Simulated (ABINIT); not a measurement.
A calculation with ABINIT 10.8.3 (patched build) of In2Te3 (native input, structure from a POSCAR):

Contents of run.abi:

```
# Pseudopotentials
pp_dirpath "./"
pseudos "Te.GGA_PBE-JTH.xml, In.GGA_PBE-JTH.xml"

# Structure
structure "poscar:POSCAR"
natom 5

# Plane-wave basis
ecut 22.0
pawecutdg 44.0

# k points
kptopt 1
ngkpt 7 7 7
nshiftk 1
shiftk 0.0 0.0 0.0

# Exchange and correlation
ixc 11

# Bands and occupations
nband 27
occopt 3
tsmear 0.00183747

# SCF cycle
nstep 100
tolvrs 1.0e-9

# Output
iomode 3
prtwf 0
prtden 0
prteig 0
prtebands 0
enunit 1
```

POSCAR

```
In2Te3
1.0
    2.1740986131      1.2552164195      9.7890239315
   -2.1740986131      1.2552164195      9.7890239315
    0.0000000000     -2.5104328390      9.7890239315
Te In
3 2
Direct
    0.0000000000      0.0000000000      0.0000000000  Te
    0.7855140000      0.7855140000      0.7855140000  Te
    0.2144860000      0.2144860000      0.2144860000  Te
    0.4007080000      0.4007080000      0.4007080000  In
    0.5992920000      0.5992920000      0.5992920000  In
```

Potentials or basis: JTH PAW PBE v2.0.

The run is started by

```sh
$ abinit run.abi > log 2>&1
```

Measurements of this composition are mostly on another form, of space group No. 44.

Task: Write the same calculation in another form: ASE script, Cartesian positions.

Result: As run:

Contents of run.py:

```python
import json, os
import numpy as np
from ase.units import GPa
from ase.calculators.abinit import Abinit, AbinitProfile
from ase.io import read

atoms = read('In2Te3.xyz')

profile = AbinitProfile(command='abinit', pp_paths=[os.path.abspath('pseudos')])
params = dict(
    pps='pawxml', xc='PBE',
    ecut=598.6505,
    pawecutdg=1197.301,
    kptopt=1,
    ngkpt=[7, 7, 7],
    nshiftk=1,
    shiftk=[0.0, 0.0, 0.0],
    ixc=11,
    nband=27,
    occopt=3,
    tsmear=0.05,
    nstep=100,
    tolvrs=1e-09,
    prtwf=0,
    prtden=0,
)

atoms.calc = Abinit(profile=profile, directory='run', **params)
energy = atoms.get_potential_energy()
forces = atoms.get_forces()
stress = atoms.get_stress()
print(f'energy {energy:.6f} eV')
print('forces (eV/A)')
print(np.round(forces, 5))
print('stress (GPa, Voigt, tension positive)', np.round(stress / GPa, 4))
json.dump(dict(energy=energy, forces=forces.tolist(), stress=stress.tolist(), cell=atoms.cell.tolist(), frac=atoms.get_scaled_positions(wrap=False).tolist()), open('results.json', 'w'))
```

In2Te3.xyz

```xyz
5
Lattice="2.1740986131 1.2552164195 9.7890239315 -2.1740986131 1.2552164195 9.7890239315 0.0000000000 -2.5104328390 9.7890239315" Properties=species:S:1:pos:R:3 pbc="T T T"
Te     0.0000000000      0.0000000000      0.0000000000
Te     0.0000000000      0.0000000000     23.0682460336
Te     0.0000000000      0.0000000000      6.2988257609
In     0.0000000000      0.0000000000     11.7676206046
In     0.0000000000      0.0000000000     17.5994511899
```

Potentials or basis: JTH PAW PBE v2.0.

Command:

```sh
$ python run.py
```

Both were run:

|  | native input, structure from a POSCAR | ASE script, Cartesian positions |
| --- | --- | --- |
| Pressure | -0.3 GPa | -0.3 GPa |
| Largest force | 0.032 eV/Å | 0.032 eV/Å |
| Band gap on the k mesh | none (metal or under the smearing width) | none (metal or under the smearing width) |
| Valence electrons inside the program's atomic spheres | Te 3.10, 3.11; In 11.05 | Te 3.10, 3.11; In 11.05 |

Keys that steer only the numerical path or the files written may differ.

Two timed runs behind this (PBE single point; inputs of 5 atoms) needed 20 min of wall time each, on one thread of Arm Neoverse V1. The hosts were shared with other jobs, which can slow a run.
